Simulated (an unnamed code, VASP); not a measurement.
## GaP in VASP and in the unnamed code

Contents of INCAR:

```
SYSTEM = GaP
PREC     = Accurate       ! precision mode
ENCUT    = 520            ! plane-wave cutoff, eV
EDIFF    = 1E-7           ! SCF threshold, eV
ISMEAR   = -1             ! smearing method
SIGMA    = 0.05           ! smearing width, eV
LREAL    = .FALSE.        ! projectors in reciprocal space
LASPH    = .TRUE.         ! aspherical terms in the spheres
NELM     = 100            ! most SCF steps
ALGO     = Normal         ! electronic algorithm
ISIF     = 2              ! what is computed and relaxed
LWAVE    = .FALSE.        ! write WAVECAR
LCHARG   = .FALSE.        ! write CHGCAR
GGA      = PE             ! functional
NBANDS   = 26             ! bands
```

The input KPOINTS:

```
Automatic mesh
0
G
  8 8 8
  0 0 0
```

File POSCAR:

```
GaP
1.0
    1.9430151755      1.1218003346      6.4308101003
   -1.9430151755      1.1218003346      6.4308101003
    0.0000000000     -2.2436006692      6.4308101003
Ga P
2 2
Direct
    0.5515690000      0.5688090000      0.5732890000
    0.4212720000      0.4265570000      0.4470930000
    0.9365920000      0.9505310000      0.9357120000
    0.0530320000      0.0604160000      0.0600000000
```

File input.yaml:

```yaml
crystal:
  lattice:
    - [1.9430151755, 1.1218003346, 6.4308101003]
    - [-1.9430151755, 1.1218003346, 6.4308101003]
    - [0.0, -2.2436006692, 6.4308101003]
  atoms:
    - { symbol: Ga, position: [0.551569, 0.568809, 0.573289] }
    - { symbol: Ga, position: [0.421272, 0.426557, 0.447093] }
    - { symbol: P, position: [0.936592, 0.950531, 0.935712] }
    - { symbol: P, position: [0.053032, 0.060416, 0.06] }
hamiltonian:
  xc: pbe
  pseudopotentials: { kind: paw }
kpoints:
  mp_grid: { grid: [8, 8, 8] }
scf:
  occupations: { method: fermi_dirac, width: 0.05 }
output:
  forces: true
  stress: true
  eigenvalues: true
```

Change from the starting cell: atoms moved at random, drawn with an rms of 0.05 Å.

Alike in both runs: task single point; functional PBE; k mesh 8 × 8 × 8; occupations fermi-dirac, width 0.05 eV; no spin polarisation.

```csv
,VASP,unnamed code
version,VASP 6.6.1,unnamed code
potentials or method,"VASP PAW PBE potentials, release 64 (Ga_d, P)",unnamed-code PAW
plane-wave cutoff (eV),520,420
valence electrons in the cell,36,36
```

The unnamed code gave:

- gap on the k mesh at the Fermi level (eV): 0.83
- least direct gap on the mesh (eV): 0.99
- pressure (GPa): 0.2
- largest component of the traceless stress (GPa): 1.49
- rms of the force components (eV/Å): 0.416

Q: Which values does VASP return?

A: gap on the k mesh at the Fermi level (eV): 0.83; least direct gap on the mesh (eV): 0.98; pressure (GPa): 0.2; largest component of the traceless stress (GPa): 1.54; rms of the force components (eV/Å): 0.423.

Atom by atom the forces differ by 0.014 eV/Å (rms over components).

A k mesh can miss the band edges.

Cost of the runs:

|  | VASP | unnamed code |
| --- | --- | --- |
| wall time | not given | 13 s |
| run on | 1 core | 2 threads |
| processor | Intel Xeon 6975P-C (Granite Rapids) | AMD EPYC 9R14 (Zen 4) |
| launch command | `mpirun -np 1 vasp_std > vasp.out` | `dft run input.yaml --threads 2 --pin off --max-ram 5120MiB --backend cpu --events-out ev --progress --plain --runs-dir out` |

Each run was timed once on a shared host, so it is rough. A time includes anything else that the run computed. The unnamed code was a development build.
